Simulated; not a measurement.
## E(M) for CrBr2 (C2/m)

Geometry: a structure from the Materials Project; nothing is relaxed.

The runs share PBEsol, 10×10×5 k mesh, Fermi–Dirac smearing of 0.03 eV. PAW means the program on its default frozen-core files; LAPW is all-electron LAPW. Site moments are integrated in spheres about the atoms, whose radii differ between the methods.

Input of the first run:

```yaml
crystal:
  lattice:
    - [3.744669, -1.831055, 0.0]
    - [3.744669, 1.831055, 0.0]
    - [-0.726847, 0.0, 6.465946]
  atoms:
    - { symbol: Cr, position: [0.0, 0.0, 0.0], spin: 3.0 }
    - { symbol: Br, position: [0.645774, 0.645774, 0.233228] }
    - { symbol: Br, position: [0.354226, 0.354226, 0.766772] }
magnetization:
  spin_polarized: true
kpoints:
  mp_grid: { grid: [10, 10, 5] }
scf:
  occupations: { method: fermi_dirac, width: 0.03 }
  lower_state_search: "off"
hamiltonian:
  xc: pbesol
  pseudopotentials: { kind: paw }
output:
  forces: true
  stress: true
  eigenvalues: true
  populations: true
  dos: { projected: true, de: 0.1, e_range: [-8, 5] }
  write_density: true
  write_potential: true
  elf: true
  volumetric_format: npy
```

Command: `dft run input.yaml --threads 2 --pin off --max-ram 6144MiB --backend cpu --events-out ev --progress --plain --runs-dir out`

The input for «total moment held at 1.6 μB» by PAW differs from it in these lines, output keys apart:

```diff
-    - { symbol: Cr, position: [0.0, 0.0, 0.0], spin: 3.0 }
+    - { symbol: Cr, position: [0.0, 0.0, 0.0], spin: 1.6 }
+  initial_magnetization: 1.6
+  spin_locking: { lock_magnetization: hard }
```

The input for «total moment held at 2.4 μB» by LAPW differs from it in these lines, output keys apart:

```diff
-    - { symbol: Cr, position: [0.0, 0.0, 0.0], spin: 3.0 }
+    - { symbol: Cr, position: [0.0, 0.0, 0.0], spin: 2.4 }
+  initial_magnetization: 2.4
+  spin_locking: { lock_magnetization: hard }
-  pseudopotentials: { kind: paw }
+  pseudopotentials: { kind: all_electron, lapw: { basis_error: 0.001 } }
```

Each run fixes M = N↑ − N↓ with two Fermi levels; the holding field B = (E_F↑ − E_F↓)/2μB is the slope of the free energy against M over μB. Energies count from each method's free run. The held moment starts on the atoms that carry the free run's moments.

The free PAW run: Site moments (μB): Cr1 3.50, Br2 -0.02, Br3 -0.02. Cell moment 4.00 μB.

```csv
M (μB/cell),ΔF PAW (meV/cell),ΔF LAPW (meV/cell),"B, PAW (T)","largest site moment, PAW (μB)","pressure, PAW (GPa)"
0.00,+2312.9,+2323.1,–,0.00,-7.4
0.80,+1733.4,+1716.4,-1638,0.72,-5.1
1.60,+1465.5,–,-9798,1.48,-4.8
2.40,+1105.7,+1097.3,-6930,2.17,-5.0
3.20,+630.9,–,-13844,2.89,-4.3
3.60,?,–,-13865,3.20,?
4.60,+954.4,–,+30902,3.66,-0.7
5.20,+2119.4,–,+36181,3.80,1.1
```

Problem. Give the missing entry: row "3.60", column "ΔF PAW (meV/cell)".

Solution. +304.4.

Problem. Give the missing entry: row "3.60", column "pressure, PAW (GPa)".

Solution. -3.4.

Against an unpolarised PAW run, spin polarisation gains 771.0 meV per atom; the pressure goes from -7.4 to -2.4 GPa, the usual magnetovolume effect: the magnetic state wants the larger volume.

Problem. Check μB·B = dF/dM between M = 1.60 and 2.40 μB with the PAW numbers.

Solution. ΔF/ΔM = -359.8 meV / 0.80 = -449.8 meV per μB, which is -7770 T with μB = 0.05788 meV/T. The mean of the two holding fields is -8364 T. The slope equals the mean of B over the step, so the two agree where B(M) is nearly straight between its ends, and here they lie within a tenth of each other.

Separate runs put a uniform field on the spins (g = 2):

| field (T) | M PAW (μB/cell) | M LAPW (μB/cell) |
| --- | --- | --- |
| 300 | 4.000 | – |
| 600 | 4.000 | 4.000 |

The rows needn't lie on one branch: at M = 0 the run is unmagnetised, so slopes across such rows needn't follow B.

The PAW files were made with PBE; the program remakes their cores once for the run's functional and then keeps them frozen. The runs typed with the search for lower states off end where their start leads. The magnetic state is the one that this cell and start allow. It needn't be the compound's measured order, which may need a larger cell or be absent.

Timing: 17 timed runs behind this (inputs of 3 atoms) took 7.6 s to 3.9 min of wall time each (median 25 s), on 2 threads of Arm Neoverse V2. The hosts were shared, so the times are rough. The program was a development build.
